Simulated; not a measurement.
The system is Fe3Ge.

```
CELL_PARAMETERS angstrom
0.00000 2.87559 2.87559
2.87559 0.00000 2.87559
2.87559 2.87559 0.00000
ATOMIC_POSITIONS crystal
Ge 0.00000 0.00000 0.00000
Fe 0.75000 0.75000 0.75000
Fe 0.25000 0.25000 0.25000
Fe 0.50000 0.50000 0.50000
```

The cell comes from a database or a generator and needn't be the stable form of this composition.

Base run:

| Quantity | Value |
| --- | --- |
| Program | unnamed code |
| Functional | r2SCAN |
| Potentials or basis | all-electron LAPW, scalar-relativistic |
| Cutoff | 282 eV (chosen from the basis error) |
| Basis error allowed | 0.002 eV/atom |
| k mesh | 8 × 8 × 8 |
| Occupations | fermi-dirac, width 0.05 eV |
| Spin | collinear spin, ferromagnetic start |
| Starting moments | [0.0, 3.0, 3.0, 3.0] μB |

Its results: pressure -0.5 GPa; net moment 7.08 μB per cell; site moments Ge -0.09; Fe +2.38, +2.69 μB.

The run is repeated on the same cell with these changes: functional from r2SCAN to LDA. What comes out?

Pressure -19.2 GPa; net moment 5.18 μB per cell; site moments Ge -0.06; Fe +1.37, +2.57 μB.

Wall time of the runs with 4 atoms in the input: LDA band structure, 22 s; r2SCAN band structure, 34 s. They ran on 4 threads of Arm Neoverse V2. The times give a sense of scale, and aren't a controlled comparison. The hosts were shared, and the program was a development build.
